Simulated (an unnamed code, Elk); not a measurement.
## Bands of TiAl

```
Ti Al
1.0
     2.83730    0.00000    0.00000
     0.00000    2.83730    0.00000
     0.00000    0.00000    4.05910
Ti Al
1 1
Cartesian
  0.0000 0.0000 0.0000
  1.4186 1.4186 2.0295
```

Atom numbers follow the list: Ti1, Al2.

The cell is COD entry 1532769, as deposited and not checked against the literature; nothing was relaxed.

Spin polarisation is left out, and whether a magnetic state lies lower isn't shown here.

The calculation used Elk 11.2.3 with local patches, DFT, PBE, all-electron APW+lo, Dirac cores, scalar-relativistic bands with second-variational spin-orbit coupling.

Settings: a Γ-centred 12×12×8 k mesh, Fermi–Dirac smearing of 0.0544 eV, R·Kmax = 8 on the mean sphere radius, lmax = 10, no spin polarisation; local orbitals for empty d or f shells were added to the species files; the unnamed code's LAPW agrees with Elk's plain run of this crystal in finding no gap (where the two part, Elk's levels and gaps are left out); second-variational spin–orbit splittings of p shells run somewhat low.

Points in fractions of the reciprocal vectors of this cell: Γ (0, 0, 0), X (0, 0.5, 0), M (0.5, 0.5, 0), Z (0, 0, 0.5), R (0, 0.5, 0.5), A (0.5, 0.5, 0.5). The path joins them by straight lines in the order Γ–X–M–Γ–Z–R–A–Z–X; legs that retrace an earlier one aren't tabulated. Energies are in eV from the Fermi level.

Metal or insulator at this level of theory?

No gap opens: metallic or semimetallic.

Tabulate bands 16 to 23, counted from the lowest band of the run, along the path.


```json
{"k (1/Å)": "0.00", "point": "Γ", "band 16": "-8.99", "band 17": "-1.83", "band 18": "-1.83", "band 19": "-0.83", "band 20": "-0.83", "band 21": "-0.29", "band 22": "-0.29", "band 23": "2.12"}
{"k (1/Å)": "0.37", "point": "", "band 16": "-8.45", "band 17": "-1.43", "band 18": "-1.43", "band 19": "-0.72", "band 20": "-0.72", "band 21": "-0.70", "band 22": "-0.70", "band 23": "2.21"}
{"k (1/Å)": "0.74", "point": "", "band 16": "-6.91", "band 17": "-1.85", "band 18": "-1.85", "band 19": "-1.37", "band 20": "-1.37", "band 21": "-0.61", "band 22": "-0.61", "band 23": "2.04"}
{"k (1/Å)": "1.11", "point": "X", "band 16": "-4.57", "band 17": "-4.50", "band 18": "-4.50", "band 19": "-1.66", "band 20": "-1.66", "band 21": "-0.24", "band 22": "-0.24", "band 23": "1.71"}
{"k (1/Å)": "1.48", "point": "", "band 16": "-4.28", "band 17": "-3.98", "band 18": "-3.98", "band 19": "-1.36", "band 20": "-1.36", "band 21": "0.31", "band 22": "0.31", "band 23": "0.89"}
{"k (1/Å)": "1.85", "point": "", "band 16": "-3.59", "band 17": "-2.53", "band 18": "-2.53", "band 19": "-0.65", "band 20": "-0.65", "band 21": "-0.15", "band 22": "-0.15", "band 23": "0.25"}
{"k (1/Å)": "2.21", "point": "M", "band 16": "-3.19", "band 17": "-0.50", "band 18": "-0.50", "band 19": "-0.49", "band 20": "-0.49", "band 21": "-0.41", "band 22": "-0.41", "band 23": "-0.19"}
{"k (1/Å)": "2.53", "point": "", "band 16": "-3.82", "band 17": "-1.69", "band 18": "-1.69", "band 19": "-0.42", "band 20": "-0.42", "band 21": "-0.36", "band 22": "-0.36", "band 23": "0.00"}
{"k (1/Å)": "2.84", "point": "", "band 16": "-5.75", "band 17": "-1.18", "band 18": "-1.18", "band 19": "-0.78", "band 20": "-0.78", "band 21": "-0.18", "band 22": "-0.18", "band 23": "0.54"}
{"k (1/Å)": "3.15", "point": "", "band 16": "-7.48", "band 17": "-0.95", "band 18": "-0.95", "band 19": "-0.85", "band 20": "-0.85", "band 21": "-0.35", "band 22": "-0.35", "band 23": "1.25"}
{"k (1/Å)": "3.47", "point": "", "band 16": "-8.60", "band 17": "-1.53", "band 18": "-1.53", "band 19": "-0.68", "band 20": "-0.68", "band 21": "-0.57", "band 22": "-0.57", "band 23": "1.88"}
{"k (1/Å)": "3.78", "point": "Γ", "band 16": "-8.99", "band 17": "-1.83", "band 18": "-1.83", "band 19": "-0.83", "band 20": "-0.83", "band 21": "-0.29", "band 22": "-0.29", "band 23": "2.12"}
{"k (1/Å)": "4.04", "point": "", "band 16": "-8.74", "band 17": "-2.79", "band 18": "-2.79", "band 19": "-0.79", "band 20": "-0.79", "band 21": "0.12", "band 22": "0.12", "band 23": "2.02"}
{"k (1/Å)": "4.30", "point": "", "band 16": "-8.06", "band 17": "-4.34", "band 18": "-4.34", "band 19": "-0.70", "band 20": "-0.70", "band 21": "0.53", "band 22": "0.53", "band 23": "1.84"}
{"k (1/Å)": "4.55", "point": "Z", "band 16": "-7.51", "band 17": "-5.23", "band 18": "-5.23", "band 19": "-0.66", "band 20": "-0.66", "band 21": "0.68", "band 22": "0.68", "band 23": "1.75"}
{"k (1/Å)": "4.92", "point": "", "band 16": "-7.11", "band 17": "-4.65", "band 18": "-4.65", "band 19": "-0.40", "band 20": "-0.40", "band 21": "0.75", "band 22": "0.75", "band 23": "0.88"}
{"k (1/Å)": "5.29", "point": "", "band 16": "-6.00", "band 17": "-3.09", "band 18": "-3.09", "band 19": "-1.36", "band 20": "-1.36", "band 21": "-0.17", "band 22": "-0.17", "band 23": "1.29"}
{"k (1/Å)": "5.66", "point": "R", "band 16": "-4.90", "band 17": "-2.90", "band 18": "-2.90", "band 19": "-1.19", "band 20": "-1.19", "band 21": "-1.17", "band 22": "-1.17", "band 23": "1.39"}
{"k (1/Å)": "6.03", "point": "", "band 16": "-4.46", "band 17": "-2.72", "band 18": "-2.72", "band 19": "-1.56", "band 20": "-1.56", "band 21": "-0.39", "band 22": "-0.39", "band 23": "1.57"}
{"k (1/Å)": "6.40", "point": "", "band 16": "-3.26", "band 17": "-2.39", "band 18": "-2.39", "band 19": "-2.21", "band 20": "-2.21", "band 21": "1.68", "band 22": "1.68", "band 23": "1.97"}
{"k (1/Å)": "6.77", "point": "A", "band 16": "-2.49", "band 17": "-2.26", "band 18": "-2.26", "band 19": "-2.26", "band 20": "-2.26", "band 21": "1.70", "band 22": "1.70", "band 23": "2.12"}
{"k (1/Å)": "7.08", "point": "", "band 16": "-3.34", "band 17": "-2.32", "band 18": "-2.32", "band 19": "-1.98", "band 20": "-1.98", "band 21": "1.93", "band 22": "1.93", "band 23": "2.18"}
{"k (1/Å)": "7.40", "point": "", "band 16": "-5.02", "band 17": "-2.46", "band 18": "-2.46", "band 19": "-1.18", "band 20": "-1.18", "band 21": "1.21", "band 22": "1.21", "band 23": "1.32"}
{"k (1/Å)": "7.71", "point": "", "band 16": "-6.37", "band 17": "-3.66", "band 18": "-3.66", "band 19": "0.01", "band 20": "0.01", "band 21": "0.19", "band 22": "0.19", "band 23": "1.18"}
{"k (1/Å)": "8.02", "point": "", "band 16": "-7.22", "band 17": "-4.81", "band 18": "-4.81", "band 19": "-0.44", "band 20": "-0.44", "band 21": "0.82", "band 22": "0.82", "band 23": "1.22"}
{"k (1/Å)": "8.33", "point": "Z", "band 16": "-7.51", "band 17": "-5.23", "band 18": "-5.23", "band 19": "-0.66", "band 20": "-0.66", "band 21": "0.68", "band 22": "0.68", "band 23": "1.75"}
{"k (1/Å)": "8.67", "point": "", "band 16": "-7.61", "band 17": "-4.39", "band 18": "-4.39", "band 19": "-0.54", "band 20": "-0.54", "band 21": "0.56", "band 22": "0.56", "band 23": "1.43"}
{"k (1/Å)": "9.01", "point": "", "band 16": "-7.34", "band 17": "-2.71", "band 18": "-2.71", "band 19": "-0.77", "band 20": "-0.77", "band 21": "-0.22", "band 22": "-0.22", "band 23": "1.96"}
{"k (1/Å)": "9.35", "point": "", "band 16": "-6.29", "band 17": "-2.51", "band 18": "-2.51", "band 19": "-1.54", "band 20": "-1.54", "band 21": "-0.41", "band 22": "-0.41", "band 23": "1.91"}
{"k (1/Å)": "9.69", "point": "X", "band 16": "-4.57", "band 17": "-4.50", "band 18": "-4.50", "band 19": "-1.66", "band 20": "-1.66", "band 21": "-0.24", "band 22": "-0.24", "band 23": "1.71"}
```

Wall-clock times with 2 atoms in the input: unnamed code, 16 s on one thread (processor not recorded). Each time covers all that its run computed. Some hosts were shared, so the times are rough. The unnamed code was a development build.
